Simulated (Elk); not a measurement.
Runs of Elk 11.2.3 (patched build) on MoSe2. Symmetry: P6_3/mmc, No. 194, hexagonal system. The conventional cell has a = 3.288 Å, b = 3.288 Å, c = 12.900 Å, α = 90.00°, β = 90.00°, γ = 120.00°. Mo (site symmetry -6m2) is surrounded by 6 Se at 2.49 Å. Around Se (site symmetry 3m) lie 3 Mo at 2.49 Å. 

```csv
level,epspot,tforce,mixtype,beta0,metagga,gap on the mesh (eV),largest force (eV/Å)
BLYP,1e-06,yes,-,-,-,1.04,(a)
PBEsol,1e-06,yes,-,-,-,1.00,0.87
LDA,1e-06,yes,-,-,-,0.97,0.65
PBE,1e-06,yes,-,-,-,(b),1.16
RPBE,1e-06,yes,-,-,-,1.07,1.25
TB-mBJ,-,-,1,0.15,yes,(c),-
```

Alike in all rows: task band structure; potentials or basis APW+lo; no spin polarisation; cell as given; k mesh 7 × 7 × 2; smearing fermi-dirac 0.05 eV; rgkmax 8.

Q: Fill in the values left out.

A: (a) 1.53; (b) 1.03; (c) 1.15.

Caveats: the mesh misses the band edges, which the band path finds closer together; the cell's inner coordinates are idealised or old, which leaves forces on the atoms; some core charge leaks from the spheres; forces at this basis size can be off by some per cent (some runs); this is a model potential without an energy functional, so only levels have meaning (some runs).

A k mesh can miss the band edges, and the runs leave out spin-orbit coupling on Mo, Se.

Wall time of the runs with 6 atoms in the input: LDA band structure, 42 s; PBE band structure, 45 s; RPBE band structure, 46 s; PBEsol band structure, 48 s; BLYP band structure, 55 s; TB-mBJ band structure, 7.4 min. They ran on 8 threads of Arm Neoverse V2. Launch command: `OMP_NUM_THREADS=8 elk`. Each time covers all that its run computed. The hosts were shared, so the times are rough.
